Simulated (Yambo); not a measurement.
A run of Yambo 5.3.0 is set up as follows.

Contents of bse4.in:

```
optics
bse
bss
rim_cut
RandQpts= 1000000
RandGvec= 50 RL
BSKmod= "HARTREE"
BSEmod= "retarded"
BSSmod= "h"
% BSEQptR
 1 | 1 |
%
% BSEBands
 2 | 7 |
%
BSENGexx= 20 Ry
% BEnRange
 0 | 20 | eV
%
% BDmRange
 0.1 | 0.1 | eV
%
BEnSteps= 200
% BLongDir
 1 | 0 | 0 |
%
BSEprop= "abs"
BSHayTrs= -0.02
```

The input scf.in:

```
&CONTROL
  calculation = 'scf'
  prefix = 'pwscf'
  outdir = './tmp'
  pseudo_dir = './pseudo'
/
&SYSTEM
  ibrav = 0
  nat = 2
  ntyp = 2
  ecutwfc = 44
  nbnd = 9
  occupations = 'smearing'
  smearing = 'fd'
  degauss = 0.00367493
  force_symmorphic = .true.
/
&ELECTRONS
  conv_thr = 4d-10
  electron_maxstep = 120
  mixing_beta = 0.5
/
ATOMIC_SPECIES
P     30.9738 P.upf
Al    26.9815 Al.upf
CELL_PARAMETERS angstrom
   0.0000000000    2.7255000000    2.7255000000
   2.7255000000    0.0000000000    2.7255000000
   2.7255000000    2.7255000000    0.0000000000
ATOMIC_POSITIONS crystal
P      0.7500000000    0.7500000000    0.7500000000
Al     0.0000000000    0.0000000000    0.0000000000
K_POINTS automatic
12 12 12 0 0 0
```

File nscf.in:

```
&CONTROL
  calculation = 'nscf'
  prefix = 'pwscf'
  outdir = './tmp'
  pseudo_dir = './pseudo'
/
&SYSTEM
  ibrav = 0
  nat = 2
  ntyp = 2
  ecutwfc = 44
  nbnd = 34
  occupations = 'fixed'
  force_symmorphic = .true.
/
&ELECTRONS
  conv_thr = 1d-08
  diago_full_acc = .true.
  diago_thr_init = 1d-06
/
ATOMIC_SPECIES
P     30.9738 P.upf
Al    26.9815 Al.upf
CELL_PARAMETERS angstrom
   0.0000000000    2.7255000000    2.7255000000
   2.7255000000    0.0000000000    2.7255000000
   2.7255000000    2.7255000000    0.0000000000
ATOMIC_POSITIONS crystal
P      0.7500000000    0.7500000000    0.7500000000
Al     0.0000000000    0.0000000000    0.0000000000
K_POINTS automatic
12 12 12 0 0 0
```

Potentials or basis: PseudoDojo 0.4.1 SR PBEsol standard.

Launch:

```sh
$ OMP_NUM_THREADS=1 pw.x -in scf.in > scf.out
$ OMP_NUM_THREADS=1 pw.x -in nscf.in > nscf.out
$ cd tmp/pwscf.save; p2y; mv SAVE ../..; cd ../..
$ OMP_NUM_THREADS=1 yambo
$ OMP_NUM_THREADS=1 yambo -F bse4.in -J bse4 -C bse4_out
```

**Question.** Predict the absorption peak.

**Answer.** 4.52 eV.

**Question.** Predict the band gap on the k mesh, mean-field level.

**Answer.** 1.43 eV, indirect (least direct gap 3.21 eV).

Dielectric function (along the field direction of the input):
```
energy (eV)  real part  imaginary part
       0.30       8.02            0.02
       0.80       8.19            0.05
       1.31       8.54            0.09
       1.81       9.13            0.15
       2.31      10.12            0.26
       2.81      11.92            0.51
       3.32      15.90            1.82
       3.82      18.71            9.00
       4.32      13.03           19.88
       4.82      -1.09           18.64
       5.33       0.50           11.61
       5.83      -5.13            9.29
       6.33      -3.28            8.88
       6.83      -2.79            6.53
       7.34      -4.03            5.29
       7.84      -4.06            4.95
       8.34      -3.18            3.31
       8.84      -1.87            4.15
       9.35      -2.85            2.12
       9.85      -2.70            1.89
      10.35      -2.29            1.74
      10.85      -2.28            1.06
      11.36      -2.10            0.72
      11.86      -1.45            0.45
      12.36      -1.26            0.20
      12.86      -0.99            0.09
      13.37      -0.80            0.11
      13.87      -0.58            0.04
      14.37      -0.41            0.03
      14.87      -0.28            0.03
      15.38      -0.18            0.02
      15.88      -0.08            0.02
      16.38       0.00            0.02
      16.88       0.08            0.01
      17.39       0.14            0.01
      17.89       0.20            0.01
      18.39       0.25            0.01
      18.89       0.30            0.01
      19.40       0.34            0.01
      20.00       0.38            0.01
```

Caveat: the mesh is thin for optics, so peaks and dielectric constants aren't converged.

**Experimental background.**

From a printed reference work, data compilation, for a bulk crystal of AlP at 4.2 K: band gap 2.505 eV (indirect).

Against the measured gap of AlP, 2.505 eV (indirect; 4.2 K; a printed reference work, data compilation), the calculated 1.43 eV is off by -1.08 eV. The value is that of PBEsol on a finite k mesh, which can miss the band edges, without temperature or zero-point motion. Semilocal functionals fall short of measured gaps as a rule.

Run time: the Yambo run behind this (2 atoms in its input) took 5.7 min on one thread of Arm Neoverse V2. The host was shared with other jobs. The ground-state run before it isn't counted.
